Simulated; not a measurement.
Runs of the program on MgTe. The structure is cubic, space group Fm-3m (No. 225). Conventional cell: a = 5.945 Å, b = 5.945 Å, c = 5.945 Å, α = 90.00°, β = 90.00°, γ = 90.00°. Te (site symmetry m-3m) has 6 Mg at 2.97 Å as nearest neighbours. Mg (site symmetry m-3m) has 6 Te at 2.97 Å as nearest neighbours. The cell comes from a database or a generator and needn't be the stable form of this composition.

```tsv
task	level	spin	cell	k mesh	cutoff (eV)	smearing	points for each segment of the path	atoms under strain	gap on the mesh (eV)	pressure (GPa)	relaxed volume (Å³/atom)
relaxation of cell and atoms	RPBE	off	relaxed	8 × 8 × 8	420	fermi-dirac 0.05 eV	-	-	0.53	0.0	27.50
relaxation of cell and atoms	BLYP+D3(BJ)	off	relaxed	8 × 8 × 8	420	fermi-dirac 0.05 eV	-	-	(a)	0.0	24.83
relaxation of cell and atoms	BLYP	off	relaxed	8 × 8 × 8	420	fermi-dirac 0.05 eV	-	-	0.46	0.0	28.00
band structure	r2SCAN	off	as given	8 × 8 × 8	500	fermi-dirac 0.05 eV	14	-	1.00	0.1	-
phonons	LDA	off	as given	6 × 6 × 6	420	fixed	-	-	0.36	-	-
band structure	PBEsol	SOC, no magnetisation	as given	6 × 6 × 6	420	fermi-dirac 0.05 eV	14	-	0.15	-0.8	-
relaxation of cell and atoms	BLYP+D4	off	relaxed	8 × 8 × 8	420	fermi-dirac 0.05 eV	-	-	0.53	0.0	25.73
band structure	BLYP	off	as given	8 × 8 × 8	420	fermi-dirac 0.05 eV	14	-	(b)	3.0	-
elastic constants	LDA	off	as given	6 × 6 × 6	420	fixed	-	relaxed	0.36	-2.4	-
Born charges and dielectric tensor	LDA	off	as given	8 × 8 × 8	420	fixed	-	-	0.36	-	-
band structure	r2SCAN	SOC, no magnetisation	as given	6 × 6 × 6	500	fermi-dirac 0.05 eV	14	-	0.72	0.2	-
band structure	revPBE	off	as given	8 × 8 × 8	420	fermi-dirac 0.05 eV	14	-	(c)	1.8	-
```

Alike in all rows: potentials or basis built-in PAW.

Q: Fill in the values left out.

A: (a) 0.56; (b) 0.52; (c) 0.55.

Caveats: the PAW data sets come from PBE, with cores solved anew for the run's functional, which leaves a small shift of forces and pressure; spin-orbit coupling is left out, which moves the levels of the heavy elements (some runs); the plane-wave basis is chosen anew once the cell has moved, so the energies of steps on either side of that aren't comparable (some runs); the gap is small at this level, which inflates the dielectric constant (some runs).

A k mesh can miss the band edges, and rows without SOC leave out spin-orbit coupling on Te.

Runs at the PBE level aren't shown here.

Time and hardware: 12 timed runs behind this took 2.2 to 51 s of wall time each (median 4.4 s), on 2 threads of Arm Neoverse V1 or Arm Neoverse V2. Of these: revPBE band structure (2 atoms), 2.2 s; RPBE cell relaxation (2 atoms), 3.5 s; BLYP+D4 cell relaxation (2 atoms), 3.9 s; BLYP+D3(BJ) cell relaxation (2 atoms), 4.5 s; LDA phonon run, 17 s; r2SCAN band structure with spin-orbit coupling (2 atoms), 51 s. Launch command: `dft run input.yaml --threads 2 --pin off --max-ram 5632MiB --backend cpu --events-out ev --progress --plain --runs-dir out`. This isn't a like-for-like benchmark. The hosts were shared with other jobs. The program was a development build.
